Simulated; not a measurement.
# IrO2 (Pa-3): band structure with PBEsol

Aim: the band structure of IrO2 with PBEsol.

All numbers are computed with an electronic-structure code; they aren't measurements. Logs are shortened: lines on timing, memory, paths and dates and some standing lists are left out, and cuts for length are marked.

### Step 1. The structure

The structure is cubic, space group Pa-3 (No. 205). Conventional cell: a = 4.903 Å, b = 4.903 Å, c = 4.903 Å, α = 90.00°, β = 90.00°, γ = 90.00°. Ir (site symmetry -3) has 6 O at 2.01 Å as nearest neighbours. O (site symmetry 3) has 3 Ir at 2.01 Å as nearest neighbours.

Measurements of this composition are mostly on another form, of space group No. 136.

### Step 2. Band structure, PBEsol

input.yaml reads:

```yaml
crystal:
  lattice:
    - [4.9033745779, 0.0, 0.0]
    - [0.0, 4.9033745779, 0.0]
    - [0.0, 0.0, 4.9033745779]
  atoms:
    - { symbol: Ir, position: [0.0, 0.0, 0.0] }
    - { symbol: Ir, position: [0.0, 0.5, 0.5] }
    - { symbol: Ir, position: [0.5, 0.0, 0.5] }
    - { symbol: Ir, position: [0.5, 0.5, 0.0] }
    - { symbol: O, position: [0.34986536, 0.34986536, 0.34986536] }
    - { symbol: O, position: [0.65013464, 0.84986536, 0.15013464] }
    - { symbol: O, position: [0.15013464, 0.65013464, 0.84986536] }
    - { symbol: O, position: [0.84986536, 0.15013464, 0.65013464] }
    - { symbol: O, position: [0.65013464, 0.65013464, 0.65013464] }
    - { symbol: O, position: [0.34986536, 0.15013464, 0.84986536] }
    - { symbol: O, position: [0.84986536, 0.34986536, 0.15013464] }
    - { symbol: O, position: [0.15013464, 0.84986536, 0.34986536] }
hamiltonian:
  xc: pbesol
  pseudopotentials: { kind: paw }
kpoints:
  mp_grid: { grid: [6, 6, 6] }
  band_path:
    path:
      - [[0.0, 0.0, 0.0], [0.0, 0.5, 0.0], [0.5, 0.5, 0.0], [0.0, 0.0, 0.0], [0.5, 0.5, 0.5], [0.0, 0.5, 0.0]]
      - [[0.5, 0.5, 0.0], [0.5, 0.5, 0.5]]
    npoints: 10
scf:
  occupations: { method: fermi_dirac, width: 0.05 }
  n_extra_bands: 30
output:
  forces: true
  stress: true
  eigenvalues: true
  fatbands: false
```

Potentials or basis: built-in PAW.

On the command line:

```sh
dft run input.yaml --threads 4 --pin off --max-ram 11264MiB --backend cpu --events-out ev --progress --plain --runs-dir out
```

Output:

```text
Warning: RAYON_NUM_THREADS=4 ignored (pool sized by the plan → 4); use --threads N
scf.n_extra_bands = 30 over 58 filled bands (N_el = 116.0): the run solves 88 bands
Engine: dft, aarch64-unknown-linux-gnu
Pseudopotentials: kind: paw
Pseudopotential: Ir, paw, valence charge 17, recommended cutoff 420 eV (normal), Ir.paw
Pseudopotential: O, paw, valence charge 6, recommended cutoff 420 eV (normal), O.paw
Functional definition: PBEsol
  exchange = pbesol_x
  correlation = pbesol_c
Crystal: 12 atoms, lattice volume = 117.892 Å³
Basis set: ecut = 420 eV, 2325 PW (Γ), exchange–correlation on 72×72×72 points (8 copies of the dense FFT grid, shifted against one another)
Bands: 88, of which v1, the nominal top of the filled ones, is band 58 counted from 1 (57 counted from 0)
Symmetry: 24 space group operations
Space group: Pa-3 (ITA 205), of the structure as read, at distance tolerance 4.9e-5 Å
k-points: 24 of 216
Non-local potential: Ir, projectors of the file, l = 0: 3, l = 1: 2, l = 2: 2, l = 3: 1
Non-local potential: O, projectors of the file, l = 0: 2, l = 1: 2, l = 2: 1
PAW form: soft (Blöchl's): semilocal exchange-correlation on the pseudo side does not see the compensation charge
PAW frozen core: Ir, regenerated for the run's functional, and the local potential with it (the file was generated under x = pbe(κ = 0.804, μ = 0.2195149727645171), c = pbe(β = 0.06672455060314922))
PAW frozen core: O, regenerated for the run's functional, and the local potential with it (the file was generated under x = pbe(κ = 0.804, μ = 0.2195149727645171), c = pbe(β = 0.06672455060314922))
PAW one-centre angular grid: Ir, 590 points (default); XC on 64 Gauss nodes
PAW one-centre angular grid: O, 110 points (default); XC on 64 Gauss nodes
Initial density: superposition of atomic densities (neutral atoms: chi_scale 0, normalization atom), corrected by the library's trained network
Initial wavefunctions: pseudopotential atomic-orbital guess
Functional: x = pbesol(κ = 0.804, μ = 0.12345679012345678), c = pbesol(β = 0.046)
SCF iter   1: F=—  HF=-51672.215060 eV  |F-HF|=—  |Δ(HF+E_count)|=         —  Δρ=2.29e-2  dr2=4.77e-1  ethr=1.77e-3  ⟨swp⟩=5.4  Hψ=8194  notcnv=0  defer=109
preconditioner: auto → Kerker (q_TF=auto, 2.721 Å⁻¹)  [metal: Δε(μ)=0.031 eV  Ē_g=16.854 eV  σ=0.050 eV  W_gap=0.15  n_scr=32 (ndim 8)  ℏωp=31.3 eV  f_vac=0.000  D(μ)=10.84/eV (n_scr^D=146)]
SCF iter   2: F=—  HF=-51672.131744 eV  |F-HF|=—  |Δ(HF+E_count)|=   8.33e-2  Δρ=1.10e-2  dr2=1.25e-1  ethr=4.11e-4  ⟨swp⟩=2.0  Hψ=2655  notcnv=0  defer=473
SCF iter   3: F=—  HF=-51672.104981 eV  |F-HF|=—  |Δ(HF+E_count)|=   2.68e-2  Δρ=1.46e-3  dr2=1.55e-3  ethr=1.08e-4  ⟨swp⟩=2.0  Hψ=2778  notcnv=0  defer=473
SCF iter   4: F=—  HF=-51672.104888 eV  |F-HF|=—  |Δ(HF+E_count)|=   9.22e-5  Δρ=2.17e-4  dr2=4.21e-5  ethr=1.33e-6  ⟨swp⟩=2.2  Hψ=2576  notcnv=0  defer=473
SCF iter   5: F=—  HF=-51672.104945 eV  |F-HF|=—  |Δ(HF+E_count)|=   5.66e-5  Δρ=5.90e-5  dr2=2.91e-6  ethr=3.63e-8  ⟨swp⟩=2.0  Hψ=2644  notcnv=0  defer=473
SCF iter   6: F=—  HF=-51672.104946 eV  |F-HF|=—  |Δ(HF+E_count)|=   1.15e-6  Δρ=9.42e-6  dr2=1.19e-7  ethr=2.51e-9  ⟨swp⟩=2.7  Hψ=2703  notcnv=0  defer=473
SCF iter   7: F=-51672.104946 eV  HF=-51672.104946 eV  |F-HF|=1.59e-9  |Δ(HF+E_count)|=   7.28e-9  Δρ=2.16e-6  dr2=6.07e-9  ethr=8.62e-11  ⟨swp⟩=8.9  Hψ=8986  notcnv=0
SCF 1 converged in 7 iterations: F = -51672.104946 eV  dr2 = 6.07e-9
NSCF: frozen V_eff on 62 k-points
SCF converged after 7 iterations
Free energy (F): -51672.104946 eV
Harris-Foulkes:  -51672.104946 eV  (|F-HF|=1.59e-9)
Internal energy: -51672.018537 eV  (E = F + TS)
E sigma→0 (E₀):  -51672.061742 eV
Entropy (-TS):   -0.086409 eV (-7.201 meV/atom)
Fermi energy:    15.951330 eV
--- Per-component energies (eV) ---
  E_band       = -729.150070
  E_kinetic    = 3872.703340
  E_local      = -7707.706183  (includes V_loc(G=0)·N_el)
  E_nonlocal   = 691.872650
  E_hartree    = 2781.234209
  E_xc         = -1635.981880
  E_vxc        = -1930.153081  (∫ρ·V_xc dr)
  E_paw        = -37570.289028  (= ΣΔE_a)
  E_vpaw       = -1218.358523  (= ΣTr[D̂ρ^β])
  E_aug_tail   = 0.020037  (compensation charges beyond the density's cutoff)
  E_ewald      = -12105.215125
  E_core_change = 1.343442  (= ΣΔE_core)
  E_smearing   = -0.086409  (= −TS)
  E_closure    = -0.000000  (closes the sum)
  Σ components = -51672.104946   (vs F -51672.104946, Δ=0.00e0)
--- Forces (eV/Å), atoms counted from 1 ---
  atom   1  Ir     0.00000000    -0.00000000    -0.00000000
  atom   2  Ir     0.00000000    -0.00000000     0.00000000
  atom   3  Ir     0.00000000    -0.00000000     0.00000000
  atom   4  Ir     0.00000000    -0.00000000    -0.00000000
  atom   5  O     -0.04779784    -0.04779784    -0.04779784
  atom   6  O      0.04779784    -0.04779784     0.04779784
  atom   7  O      0.04779784     0.04779784    -0.04779784
  atom   8  O     -0.04779784     0.04779784     0.04779784
  atom   9  O      0.04779784     0.04779784     0.04779784
  atom  10  O     -0.04779784     0.04779784    -0.04779784
  atom  11  O     -0.04779784    -0.04779784     0.04779784
  atom  12  O      0.04779784    -0.04779784    -0.04779784
  max |Σ_I F_I| component: 3.47e-17 eV/Å
--- Stress (GPa, compression-positive) ---
       -7.978152      -0.000000       0.000000
        0.000000      -7.978152       0.000000
        0.000000       0.000000      -7.978152
  P = ⅓ Tr σ = -7.9782 GPa (-79.782 kbar)
--- Band table (eV; the first three rows and the last of 24) ---
  k-point 0: bands = ["-77.3206", "-77.3183", "-77.3183", "-77.3183", "-34.3207", "-34.3207", "-34.3207", "-34.2860", "-34.2860", "-34.2749", "-34.2749", "-34.2749", "-33.9094", "-33.8983", "-33.8983", "-33.8983", "-5.3188", "-3.8341", "-3.8341", "-3.8341", "-3.0438", "-3.0438", "-3.0438", "-2.2114", "6.9162", "6.9162", "6.9162", "7.3247", "7.3247", "7.3247", "8.3004", "8.3004", "9.6848", "9.6848", "9.6848", "10.2620", "10.2620", "10.2623", "10.2623", "10.2623", "12.2495", "12.2495", "12.2495", "12.2781", "12.7668", "13.4138", "13.4138", "13.4138", "13.6858", "13.6858", "13.7661", "13.7661", "13.7661", "14.0477", "14.0477", "14.0477", "14.6840", "16.0842", "16.0842", "16.0842", "17.1043", "17.1043", "17.1043", "20.2527", "20.2527", "20.2783", "20.5310", "20.5310", "20.5310", "25.8385", "25.8385", "25.8385", "26.5280", "26.5280", "26.5280", "26.9355", "26.9355", "26.9355", "28.3943", "28.3943", "28.8699", "31.3524", "31.3524", "31.3524", "33.4553", "33.4553", "33.4553", "34.3167"]
  k-point 1: bands = ["-77.3205", "-77.3184", "-77.3183", "-77.3183", "-34.3183", "-34.3183", "-34.3182", "-34.2883", "-34.2852", "-34.2771", "-34.2769", "-34.2756", "-33.9088", "-33.8992", "-33.8987", "-33.8986", "-5.2106", "-3.8646", "-3.7925", "-3.7637", "-3.1446", "-3.0753", "-3.0729", "-2.3286", "7.0244", "7.0685", "7.1394", "7.4279", "7.4703", "7.5149", "8.2230", "8.3441", "9.0892", "9.3085", "9.5563", "9.7362", "9.9734", "10.6791", "10.7641", "10.9040", "11.6033", "11.9125", "11.9151", "12.0664", "12.5256", "13.1547", "13.2755", "13.5448", "13.7783", "13.8023", "13.8374", "13.8494", "14.0570", "14.1555", "14.4398", "14.5250", "14.7502", "16.0398", "16.0485", "16.1479", "17.1494", "17.2683", "17.2904", "19.9420", "20.1638", "20.3063", "20.3425", "20.4021", "20.7031", "25.2626", "25.6476", "26.0852", "26.2581", "26.6750", "26.6973", "27.1641", "27.1964", "27.3398", "28.2428", "28.6447", "29.0001", "31.2325", "31.4060", "31.6490", "32.5470", "33.5455", "33.6411", "34.0197"]
  k-point 2: bands = ["-77.3200", "-77.3189", "-77.3183", "-77.3183", "-34.3126", "-34.3122", "-34.3119", "-34.2945", "-34.2831", "-34.2826", "-34.2821", "-34.2776", "-33.9070", "-33.9015", "-33.8994", "-33.8993", "-4.9063", "-4.0609", "-3.6847", "-3.6058", "-3.2756", "-3.1573", "-3.1095", "-2.6236", "7.2523", "7.4287", "7.5015", "7.6969", "7.9992", "8.1308", "8.2048", "8.3950", "8.4612", "8.8767", "8.9033", "9.2300", "9.9507", "10.3710", "10.7985", "10.8029", "11.3718", "11.4231", "11.7057", "12.0154", "12.0414", "12.7616", "13.3075", "13.3610", "13.9398", "14.0553", "14.1594", "14.2738", "14.3214", "14.5474", "14.6226", "14.9842", "15.1460", "15.8385", "15.8787", "15.9981", "17.5436", "17.7957", "17.8885", "19.1805", "19.7290", "19.8297", "19.9894", "20.1237", "21.7518", "24.2563", "25.3855", "25.7279", "26.3781", "26.5904", "27.0316", "27.7781", "27.9088", "28.1776", "28.3944", "28.9623", "29.3923", "30.8202", "31.0394", "31.2489", "32.3233", "33.6920", "33.8729", "33.9003"]
  k-point 23: bands = ["-77.3189", "-77.3189", "-77.3189", "-77.3189", "-34.3176", "-34.3176", "-34.3176", "-34.3176", "-34.2729", "-34.2729", "-34.2729", "-34.2729", "-33.9008", "-33.9008", "-33.9008", "-33.9008", "-3.8928", "-3.8928", "-3.8928", "-3.8928", "-3.2409", "-3.2409", "-3.2409", "-3.2409", "7.0801", "7.0801", "7.0801", "7.0801", "7.8081", "7.8081", "7.8081", "7.8081", "10.4525", "10.4525", "10.4525", "10.4525", "11.2555", "11.2555", "11.2555", "11.2555", "11.3174", "11.3174", "11.3174", "11.3174", "12.1385", "12.1385", "12.1385", "12.1385", "13.0000", "13.0000", "13.0000", "13.0000", "14.0319", "14.0319", "14.0319", "14.0319", "16.5863", "16.5863", "16.5863", "16.5863", "17.5747", "17.5747", "17.5747", "17.5747", "20.3690", "20.3690", "20.3690", "20.3690", "25.3419", "25.3419", "25.3419", "25.3419", "25.5714", "25.5714", "25.5714", "25.5714", "30.1324", "30.1324", "30.1324", "30.1324", "31.7484", "31.7484", "31.7484", "31.7484", "32.5283", "32.5283", "32.5283", "32.5283"]
```

Run time: 9.2 s. Hardware: 4 threads of Arm Neoverse V2, shared host; peak memory 0.67 GiB.

Results:

```yaml
Free_energy: -51672.1049 eV
Pressure: -8.0 GPa
Largest_force: 0.083 eV/Å
Band_gap_on_the_k_mesh: none (metal or under the smearing width)
```

Forces in eV/Å, atoms in the order of the input:
```
Ir   0.000  0.000  0.000
Ir   0.000  0.000  0.000
Ir   0.000  0.000  0.000
Ir   0.000  0.000  0.000
O   -0.048 -0.048 -0.048
O    0.048 -0.048  0.048
O    0.048  0.048 -0.048
O   -0.048  0.048  0.048
O    0.048  0.048  0.048
O   -0.048  0.048 -0.048
O   -0.048 -0.048  0.048
O    0.048 -0.048 -0.048
```

Levels at the corners of the path, in eV from the Fermi level:
```tsv
point	band 55	band 56	band 57	band 58	band 59	band 60	band 61	band 62
Γ	-1.90	-1.90	-1.27	0.13	0.13	0.13	1.15	1.15
X	-0.95	-0.95	-0.34	-0.34	-0.24	-0.24	2.34	2.34
M	-1.15	-1.15	-0.05	-0.05	-0.05	-0.05	2.56	2.56
Γ	-1.90	-1.90	-1.27	0.13	0.13	0.13	1.15	1.15
R	-1.92	-1.92	0.63	0.63	0.63	0.63	1.62	1.62
X	-0.95	-0.95	-0.34	-0.34	-0.24	-0.24	2.34	2.34
M	-1.15	-1.15	-0.05	-0.05	-0.05	-0.05	2.56	2.56
R	-1.92	-1.92	0.63	0.63	0.63	0.63	1.62	1.62
```

Caveat: the pressure holds a Pulay correction of +0.9 GPa for the finite cutoff; spin-orbit coupling is left out, which moves the levels of the heavy elements; the PAW data sets come from PBE, with cores solved anew for the run's functional, which leaves a small shift of forces and pressure.
